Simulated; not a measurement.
## Notes on LiMgN

```
Mg Li N
1.0
     7.22653    0.00000    0.00000
     0.00000    3.54019    0.00000
     0.00000    0.00000    5.06182
Mg Li N
4 4 4
Direct
  0.14420 0.25000 0.02030
  0.35580 0.75000 0.52030
  0.64420 0.25000 0.47970
  0.85580 0.75000 0.97970
  0.09480 0.25000 0.52810
  0.40520 0.75000 0.02810
  0.59480 0.25000 0.97190
  0.90520 0.75000 0.47190
  0.37920 0.25000 0.26900
  0.12080 0.75000 0.76900
  0.87920 0.25000 0.23100
  0.62080 0.75000 0.73100
```

Level: r2SCAN, no spin polarisation; 500 eV; 4×7×5 Γ-centred mesh; fermi-dirac occupations (width 0.1 eV); the program, fixed geometry.

(1) Metal or insulator? Give the gap.

(2) Is the cell too large or too small?

(3) What do density and ELF say about some of the short contacts?

(4) Give the Bader charges.

(5) Is it stable against the elements?

(6) Where is the largest force?

Origin: a database entry at a rescaled volume.

Results:

(1) The gap is 2.71 eV, direct at the points sampled.

(2) The pressure is -4.4 GPa (compression positive), so with the atoms held at these fractions the cell would first shrink.

(3) Mg–N at 2.11 Å: least valence density 0.30 e/Å³ and ELF 0.10 there, a closed-shell (ionic or weak) contact. Li–N at 2.16 Å: least valence density 0.17 e/Å³ and ELF 0.05 there, a closed-shell (ionic or weak) contact. Li–Li at 2.26 Å: least valence density 0.07 e/Å³ and ELF 0.04 there, a closed-shell (ionic or weak) contact. Both are smooth PAW fields, read partly inside the augmentation spheres.

(4) Bader charges in e: Li +0.85, Mg +1.65, N -2.51. In the mean Mg gives up most and N takes most.

(5) -0.77 eV an atom against the elements' usual phases (free molecules for gases, crystals otherwise, with no correction for O₂ or N₂), so it is bound against them; other compounds may still compete. Relaxing would lower it.

(6) The largest is on N9 (and as large on other atoms): 0.09 eV/Å, components (0.05, 0.00, 0.07). It makes 162° with the line to a nearest neighbour, Mg1 at 2.11 Å, pointing away from it.

Cost: the run behind this (12 atoms in its input) took 2.7 min of wall time on one thread (processor not recorded). Launch command: `dft run input.yaml --threads 1 --pin off --max-ram 2560MiB --backend cpu --events-out ev --progress --plain --runs-dir out`. The program was a development build.
